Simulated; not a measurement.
Space group R-3m:H (No. 166). a = 4.099 Å, b = 4.099 Å, c = 10.076 Å, α = 90.00°, β = 90.00°, γ = 120.00°
| atom | site | symmetry | x | y | z |
| --- | --- | --- | --- | --- | --- |
| Sb | 3b | -3m | 0.6667 | 0.3333 | 0.8333 |
| As | 3a | -3m | 0.0000 | 0.0000 | 0.0000 |

Equation of state of this SbAs structure (not necessarily the ground state), with shape and atoms relaxed at each volume where symmetry leaves them free. It has no gap at any of these volumes. Level of theory: DFT r2SCAN, scalar-relativistic, plane waves, PAW.

Cutoff 500 eV; k points 12×12×12 on the computed 2-atom cell (Γ-centred); Gaussian smearing, width 0.10 eV; no spin polarisation.

| V (Å³/atom) | E − E(largest V) (meV/atom) | P (GPa) |
| --- | --- | --- |
| 22.971 | 4.30 | 5.12 |
| 23.704 | -12.35 | 2.33 |
| 24.438 | -17.40 | 0.00 |
| 25.171 | -12.85 | -1.97 |
| 25.904 | 0.00 | -3.66 |

Question: Fit a third-order Birch–Murnaghan equation to E(V).

Answer: V0 = 24.44 Å³/atom, B0 = 71 GPa, B0' = 4.6.

Spin-orbit coupling is left out, which matters for the bands of heavy elements.

Wall-clock times with 2 atoms in the input, where recorded: r2SCAN fixed-volume relaxation (4 runs), 32 to 44 s each on one thread of Arm Neoverse V2; r2SCAN cell relaxation, 2.3 min on one thread of Arm Neoverse V1. The times give a sense of scale, and aren't a controlled comparison. The hosts were shared with other jobs. The program was a development build.
